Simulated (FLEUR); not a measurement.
# Fe (Fmmm) in FLEUR: further runs, part 2 of 2

FLEUR MaX-R8.1 (later development tree).

## Step 3: Equation of state, LDA, collinear spin, ferromagnetic start, 10.75 Å³/atom (volume scaled by 0.94)

Contents of inp.xml:

```xml
<?xml version="1.0" encoding="UTF-8" standalone="no"?>
<fleurInput fleurInputVersion="0.39">
   <comment>
      Fe                                                                                                  
   </comment>
   <calculationSetup>
      <cutoffs Kmax="4.67" Gmax="14.5" GmaxXC="14.5" numbands="0"/>
      <scfLoop itmax="60" minDistance="0.00001" maxIterBroyd="15" imix="Anderson" alpha="0.05" precondParam="0.0" spinf="2.0" sdNocoIR="T"/>
      <coreElectrons ctail="T" frcor="F" kcrel="0" coretail_lmax="0"/>
      <xcFunctional name="vwn" relativisticCorrections="F"/>
      <magnetism jspins="2"/>
      <soc l_soc="F" theta="0.0" phi="0.0" spav="F"/>
      <expertModes spex="0" secvar="F"/>
      <geometryOptimization l_f="F" forcealpha="1.0" forcemix="BFGS" epsdisp="0.00001" epsforce="0.00001"/>
      <ldaU l_linMix="F" mixParam="0.05" spinf="1.0"/>
   </calculationSetup>
   <cell>
      <bzIntegration valenceElectrons="16.0" mode="hist" fermiSmearingEnergy="0.00183747">
         <kPointListSelection listName="default-1"/>
         <!-- k-points included here -->
         <xi:include xmlns:xi="http://www.w3.org/2001/XInclude" href="kpts.xml"> </xi:include>
      </bzIntegration>
      <!-- symmetry operations included here -->
      <xi:include xmlns:xi="http://www.w3.org/2001/XInclude" href="sym.xml"> </xi:include>
      <bulkLattice scale="0.9795861087">
         <bravaisMatrix>
            <row-1>    0.0000000000000000     3.6693562204995409     3.7135105627846330</row-1>
            <row-2>    2.8316406659360749     0.0000000000000000     3.7135105627846330</row-2>
            <row-3>    2.8316406659360749     3.6693562204995409     0.0000000000000000</row-3>
         </bravaisMatrix>
      </bulkLattice>
   </cell>
   <atomSpecies>
      <species name="Iron (Fe) 3.000" element="Fe" atomicNumber="26">
         <mtSphere radius="2.1" gridPoints="711" logIncrement="0.017"/>
         <atomicCutoffs lmax="9" lnonsphr="9"/>
         <electronConfig flipSpins="F">
            <coreConfig>(1s1/2) (2s1/2) (2p1/2) (2p3/2)</coreConfig>
            <valenceConfig>(3s1/2) (3p1/2) (3p3/2) (4s1/2) (3d3/2) (3d5/2)</valenceConfig>
            <stateOccupation state="(3d3/2)" spinUp="1.5" spinDown="0.9"/>
            <stateOccupation state="(3d5/2)" spinUp="3.0" spinDown="0.6"/>
         </electronConfig>
         <energyParameters s="4" p="4" d="3" f="4"/>
         <lo type="SCLO" l="0" n="3" eDeriv="0"/>
         <lo type="SCLO" l="1" n="3" eDeriv="0"/>
         <lo type="SCLO" l="1" n="3" eDeriv="1"/>
         <lo type="SCLO" l="2" n="3" eDeriv="2"/>
         <lo type="SCLO" l="3" n="4" eDeriv="2"/>
      </species>
   </atomSpecies>
   <atomGroups>
      <atomGroup species="Iron (Fe) 3.000">
         <relPos label="                   1">.0000000000 .0000000000 .0000000000</relPos>
         <force calculate="T" relaxXYZ="TTT"/>
      </atomGroup>
   </atomGroups>
   <output dos="F" band="F" slice="F">
      <checks vchk="F" cdinf="F"/>
      <bandDOS minEnergy="-.5*Htr" maxEnergy="0.5*Htr" sigma="0.015" storeEVData="T"/>
      <vacuumDOS vacdos="F" integ="F" star="F" nstars="0" locx1="0.0" locy1="0.0" locx2="0.0" locy2="0.0" nstm="0" tworkf="0.0"/>
      <unfoldingBand unfoldBand="F" supercellX="1" supercellY="1" supercellZ="1"/>
      <plotting iplot="0" polar="F">
         <plot TwoD="T" vec1="  1.0  0.0  0.0" vec2="  0.0  1.0  0.0" vec3="  0.0  0.0  1.0" zero="  0.0  0.0  0.0" file="plot"/>
      </plotting>
      <chargeDensitySlicing numkpt="0" minEigenval="0.0" maxEigenval="0.0" nnne="0" pallst="F"/>
      <specialOutput eonly="F"/>
      <moessbauerParams electricFieldGradient="T" isomerShift="T" coreHyperfine="T" valenceHyperfine="T"/>
      <magneticCircularDichroism mcd="F" energyLo="-10.0" energyUp="0.0"/>
   </output>
  <!-- We include the file relax.xml here to enable relaxations (see documentation) -->
  <xi:include xmlns:xi="http://www.w3.org/2001/XInclude" href="relax.xml"> <xi:fallback/> </xi:include>
</fleurInput>
```

Potentials or basis: all-electron, FLAPW.

On the command line:

```
$ inpgen -f crystal.txt -profile fastHighL
$ # inp.xml edited to the form shown
$ fleur_MPI
```

Log:

```text
Welcome to FLEUR        (www.flapw.de)
      MaX-Release 8.1          (www.max-centre.eu)

 ========== k-point set info ==========
 Selected k-point list: default-1
 k-point list type: mesh
 13 x 13 x 13
 Number of k points: 343

 ------------Calculation Setup---------------------------
 Number of MPI-tasks      :            1
 Number of PE/node        :            1
 Number of OMP-threads    :            1
 Most efficient MPI parallelization for:
           1           7          49         343
 Additional eigenvalue parallelization possible
 Number of basis functions:          172
 Approximate size of matrices (H+S) per k-point:         0.000 GB
 --------------------------------------------------------
 Iteration:     1   Distance:      20.61862427 me/bohr^3
 Iteration:     2   Distance:      19.23839237 me/bohr^3
 Iteration:     3   Distance:      10.93183976 me/bohr^3
 Iteration:     4   Distance:       6.03464528 me/bohr^3
 Iteration:     5   Distance:       4.25862079 me/bohr^3
 Iteration:     6   Distance:       4.09821418 me/bohr^3
 Iteration:     7   Distance:       1.06947653 me/bohr^3
 Iteration:     8   Distance:       1.10547247 me/bohr^3
 Iteration:     9   Distance:       0.56913657 me/bohr^3
 Iteration:    10   Distance:       0.54976801 me/bohr^3
 Iteration:    11   Distance:       0.04180729 me/bohr^3
 Iteration:    12   Distance:       0.02523185 me/bohr^3
 Iteration:    13   Distance:       0.00307789 me/bohr^3
 Iteration:    14   Distance:       0.00479328 me/bohr^3
 Iteration:    15   Distance:       0.00117971 me/bohr^3
 Iteration:    16   Distance:       0.00097070 me/bohr^3
 Iteration:    17   Distance:       0.00074089 me/bohr^3
 Iteration:    18   Distance:       0.00027130 me/bohr^3
 Iteration:    19   Distance:       0.00007328 me/bohr^3
 Iteration:    20   Distance:       0.00004626 me/bohr^3
 Iteration:    21   Distance:       0.00004822 me/bohr^3
 Iteration:    22   Distance:       0.00000390 me/bohr^3

 ********************************************************************
 Run finished successfully
 Stop message:
   all done
 ********************************************************************
```

It took 2.3 min on 1 thread of Arm Neoverse V1, shared host; peak memory 0.08 GiB.

What came out:

```
Free energy                                           : -34574.6426 eV
Band gap on the k mesh                                : none (metal or under the smearing width)
Net moment                                            : 2.03 μB per cell
Site moments                                          : Fe +2.04 μB
Valence electrons inside the program's atomic spheres : Fe 14.46 (radii Fe 2.1 bohr)
```

## Step 4: Equation of state, LDA, collinear spin, ferromagnetic start, 10.98 Å³/atom (volume scaled by 0.96)

inp.xml, as its differences from that of step 3:

```diff
@@ -24,3 +24,3 @@
       <xi:include xmlns:xi="http://www.w3.org/2001/XInclude" href="sym.xml"> </xi:include>
-      <bulkLattice scale="0.9795861087">
+      <bulkLattice scale="0.9864848297">
          <bravaisMatrix>
```

On the command line:

```
$ inpgen -f crystal.txt -profile fastHighL
$ # inp.xml edited to the form shown
$ fleur_MPI
```

It took 2.3 min on 1 thread of Arm Neoverse V1, shared host; peak memory 0.09 GiB.

Results (log left out):

```
Free energy                                           : -34574.6284 eV
Band gap on the k mesh                                : none (metal or under the smearing width)
Net moment                                            : 2.07 μB per cell
Site moments                                          : Fe +2.08 μB
Valence electrons inside the program's atomic spheres : Fe 14.43 (radii Fe 2.1 bohr)
```

## Step 5: Equation of state, LDA, collinear spin, ferromagnetic start, 11.44 Å³/atom

inp.xml, as its differences from that of step 4:

```diff
@@ -24,3 +24,3 @@
       <xi:include xmlns:xi="http://www.w3.org/2001/XInclude" href="sym.xml"> </xi:include>
-      <bulkLattice scale="0.9864848297">
+      <bulkLattice scale="1.0000000000">
          <bravaisMatrix>
```

On the command line:

```
$ inpgen -f crystal.txt -profile fastHighL
$ # inp.xml edited to the form shown
$ fleur_MPI
```

Wall time 2.4 min (1 thread of Arm Neoverse V1, shared host); peak memory 0.1 GiB.

Results (log left out):

```yaml
Free_energy: -34574.5836 eV
Band_gap_on_the_k_mesh: none (metal or under the smearing width)
Net_moment: 2.14 μB per cell
Site_moments: Fe +2.16 μB
Valence_electrons_inside_the_program's_atomic_spheres: Fe 14.38 (radii Fe 2.1 bohr)
```

## Step 6: Equation of state, LDA, collinear spin, ferromagnetic start, 11.89 Å³/atom (volume scaled by 1.04)

inp.xml, as its differences from that of step 5:

```diff
@@ -24,3 +24,3 @@
       <xi:include xmlns:xi="http://www.w3.org/2001/XInclude" href="sym.xml"> </xi:include>
-      <bulkLattice scale="1.0000000000">
+      <bulkLattice scale="1.0131594038">
          <bravaisMatrix>
```

Potentials or basis: all-electron, FLAPW.

On the command line:

```
$ inpgen -f crystal.txt -profile fastHighL
$ # inp.xml edited to the form shown
$ fleur_MPI
```

Wall time 2.5 min (1 thread of Arm Neoverse V1, shared host); peak memory 0.1 GiB.

It converged, with:

- Free energy: -34574.5223 eV
- Band gap on the k mesh: none (metal or under the smearing width)
- Net moment: 2.24 μB per cell
- Site moments: Fe +2.25 μB
- Valence electrons inside the program's atomic spheres: Fe 14.34 (radii Fe 2.1 bohr)

## Step 7: Equation of state, LDA, collinear spin, ferromagnetic start, 12.12 Å³/atom (volume scaled by 1.06)

inp.xml, as its differences from that of step 6:

```diff
@@ -24,3 +24,3 @@
       <xi:include xmlns:xi="http://www.w3.org/2001/XInclude" href="sym.xml"> </xi:include>
-      <bulkLattice scale="1.0131594038">
+      <bulkLattice scale="1.0196128224">
          <bravaisMatrix>
```

On the command line:

```
$ inpgen -f crystal.txt -profile fastHighL
$ # inp.xml edited to the form shown
$ fleur_MPI
```

Run time: 2.6 min. Hardware: 1 thread of Arm Neoverse V1, shared host; peak memory 0.1 GiB.

The run converged. Its results:

```yaml
Free_energy: -34574.4869 eV
Band_gap_on_the_k_mesh: none (metal or under the smearing width)
Net_moment: 2.28 μB per cell
Site_moments: Fe +2.30 μB
Valence_electrons_inside_the_program's_atomic_spheres: Fe 14.32 (radii Fe 2.1 bohr)
```

## Step 8: Equation of state, LDA, collinear spin, program default start

This step only gathers the single runs of the series.

What came out:

```
Equilibrium volume                        : 10.41 Å³/atom (rough: see the caveat)
Bulk modulus at fixed shape and positions : 267 GPa (rough)
```

Energy against volume, from the lowest point:
| volume (Å³/atom) | energy (meV/atom) |
| --- | --- |
| 10.749 | 0.00 |
| 10.978 | 14.21 |
| 11.435 | 58.95 |
| 11.893 | 120.30 |
| 12.121 | 155.68 |

Caveat: the minimum lies near or beyond the end of the volumes run; the cell was scaled at fixed shape and fractional positions, which overstates the stiffness of a crystal with free parameters, most of all of layers and chains.
